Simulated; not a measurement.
Crystal: CuSiO3.

```
CELL_PARAMETERS angstrom
8.95814 0.00000 0.00000
0.00000 2.86025 0.00000
0.00000 0.00000 4.91824
ATOMIC_POSITIONS crystal
Cu 0.00000 0.00000 0.50000
Cu 0.50000 0.00000 0.50000
Si 0.25000 0.50000 0.12214
Si 0.75000 0.50000 0.87786
O 0.75000 0.00000 0.05477
O 0.25000 0.00000 0.94523
O 0.09725 0.50000 0.30434
O 0.90275 0.50000 0.69566
O 0.40275 0.50000 0.30434
O 0.59725 0.50000 0.69566
```

The cell is a database's computed one.

```yaml
Program: an electronic-structure code
Task: relaxation of cell and atoms
Functional: LDA
Potentials_or_basis: built-in PAW
Cutoff: "420 eV (not typed: the program's choice for these potentials)"
k_mesh: 3 × 9 × 6
Occupations: fermi-dirac, width 0.05 eV
Spin: no spin polarisation
Hubbard_terms: Cu d U = 1 eV
```

At the start: volume 12.60 Å³/atom.

Where does the relaxation end?

It ends after 14 steps and the volume is 11.07 Å³/atom (-12.2 %); space group Pmma (No. 51, to 0.05 Å).

The path:
```csv
step,energy change (eV),largest force (eV/Å),volume (Å³)
1,0.0000,0.5991,126.02
2,-0.2404,0.3360,117.25
3,-0.3154,0.0750,109.51
4,-0.3055,0.1576,113.76
5,-0.3096,0.0721,113.22
6,-0.3116,0.0110,112.93
7,-0.3121,0.0115,112.87
8,-0.3121,0.0051,112.88
9,-0.2727,0.0060,112.88
10,-0.2866,0.0071,111.10
11,-0.2874,0.0038,110.96
12,-0.2775,0.0041,110.96
13,-0.2793,0.0013,110.65
14,-0.2776,0.0013,110.65
```

Final structure:
```
Cu Si O
1.0
     8.51744    0.00000    0.00000
     0.00000    2.83849    0.00000
     0.00000    0.00000    4.57679
Cu Si O
2 2 6
Direct
  0.00000 0.00000 0.50000
  0.50000 0.00000 0.50000
  0.25000 0.50000 0.09086
  0.75000 0.50000 0.90914
  0.75000 0.00000 0.09534
  0.25000 0.00000 0.90466
  0.09213 0.50000 0.28994
  0.90787 0.50000 0.71006
  0.40787 0.50000 0.28994
  0.59213 0.50000 0.71006
```

Caveat: the plane-wave basis is chosen anew once the cell has moved, so the energies of steps on either side of that aren't comparable; the pressure holds a Pulay correction of +0.9 GPa for the finite cutoff; the run has no spin polarisation; U without spin polarisation on a metal has little footing; the PAW data sets come from PBE, with cores solved anew for the run's functional, which leaves a small shift of forces and pressure.

The LDA+U cell relaxation behind this (10 atoms in its input) took 85 s on 4 threads of Arm Neoverse V1, with a peak memory of 0.66 GiB. Command: `dft run input.yaml --threads 4 --pin off --max-ram 11264MiB --backend cpu --events-out ev --progress --plain --runs-dir out`. The host was shared, and the program was a development build.
